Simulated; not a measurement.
The calculation used DFT PBEsol, scalar-relativistic, plane waves, PAW. Cutoff 420 eV, Γ-centred k meshes of 1728 to 4096 points, fixed occupations in insulators, in metals Fermi–Dirac smearing of 0.15 eV (Gaussian, 0.2 eV, where magnetic), spin where moments survive. Values of metals depend on mesh and smearing. Spin–orbit coupling is left out. Each crystal stands at its own equilibrium volume, in the symmetry named.

Problem. Order these crystals by the Debye temperature from the elastic constants, lowest first.
A. NbC (Fm-3m, 2 atoms in the cell, 11.0 Å³/atom, Nb next to 6 C)
B. SrAs2Pd2 (I4/mmm, 5 atoms in the cell, 19.4 Å³/atom, Sr next to 8 As and 8 Pd)
C. NbB2 (P6/mmm, 3 atoms in the cell, 9.1 Å³/atom, Nb next to 12 B)
D. MnHg (Pm-3m, 2 atoms in the cell, 17.0 Å³/atom, Mn next to 8 Hg)

Solution. D (187 K), B (271 K), A (776 K), C (885 K).

Cost: 4 runs of about 56 core-minutes in all, on Arm Neoverse V1, Intel Xeon Platinum 8375C (Ice Lake), Arm Neoverse V2 (shared hosts).